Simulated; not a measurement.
## Comparing deformations in ZrS

Theory: DFT PBEsol, scalar-relativistic, plane waves, PAW. Settings: plane waves to 420 eV, k-mesh 20×20×20 (Γ-centred), Gaussian smearing 0.15 eV. No spin polarisation. Energies are free energies at this smearing, counted from the undisturbed cell; pressure is positive in compression.

The undisturbed cell (relaxed at this level; it needn't be the usual structure):

```xyz
2
Lattice="0.0000 2.5831 2.5831 2.5831 0.0000 2.5831 2.5831 2.5831 0.0000" Properties=species:S:1:pos:R:3 pbc="T T T"
Zr    0.0000    0.0000    0.0000
S     2.5831    2.5831    2.5831
```

The cell is strained by ε times a Voigt pattern (xx, yy, zz, yz, xz, xy; engineering shear) with fractional coordinates fixed. τ = (1/V0) dE/dε comes from the stress tensor. Of each scan, only the three points used here are listed.

```csv
pattern,ε,τ (GPa)
"(0, 0, 0, 1, 0, 0)",-0.0050,-0.151
"(0, 0, 0, 1, 0, 0)",0.0000,0.000
"(0, 0, 0, 1, 0, 0)",0.0025,0.075
"(1, 1, 0, 0, 0, 0)",-0.0150,-12.96
"(1, 1, 0, 0, 0, 0)",0.0000,0.06
"(1, 1, 0, 0, 0, 0)",0.0150,11.03
"(0, 0, 1, 0, 0, 0)",-0.0150,-5.87
"(0, 0, 1, 0, 0, 0)",0.0000,0.03
"(0, 0, 1, 0, 0, 0)",0.0150,4.78
```

Problem. Which constants do the scans give, and which deformation costs least for the same size of strain tensor?

Solution. The slope dτ/dε at zero (parabola through three points) is pᵀCp: (0, 0, 0, 1, 0, 0) gives C44 = 30 GPa; (1, 1, 0, 0, 0, 0) gives 2(C11 + C12) = 800 GPa; (0, 0, 1, 0, 0, 0) gives C11 = 355 GPa. The size of the strain tensor, ε:ε, is ε² times 0.5, 2.0, 1.0. Per unit of it the stiffnesses are 60, 400, 355 GPa, so (0, 0, 0, 1, 0, 0) is the softest of these: at ε:ε = (1 %)² the quadratic term costs 0.32 meV/atom against 2.15 for the stiffest. These are clamped-ion values.

Problem. What else follows for this cubic crystal?

Solution. From the unrounded slopes C11 = 355.0 and C12 = 44.9 GPa, so B = (C11 + 2 C12)/3 = 148 GPa and the Poisson ratio for a pull along a cube edge is C12/(C11 + C12) = 0.11.

Problem. How anisotropic is this cubic crystal?

Solution. Zener's ratio 2 C44/(C11 − C12) = 0.19 with clamped ions; it is 1 for an isotropic solid.

In a metal these slopes depend on the k mesh and the smearing.

Time and hardware: 33 of the runs behind this (PBEsol single point; inputs of 2 atoms) needed 4.2 to 19 s of wall time each (median 11 s), on 1 to 2 threads of Intel Xeon 6975P-C (Granite Rapids) or Intel Xeon at 2.7 GHz. Launch command of the longest: `dft run input.yaml --threads 1 --pin off --max-ram 2560MiB --backend cpu --events-out ev --progress --plain --runs-dir out`. The hosts were shared with other jobs. The program was a development build.
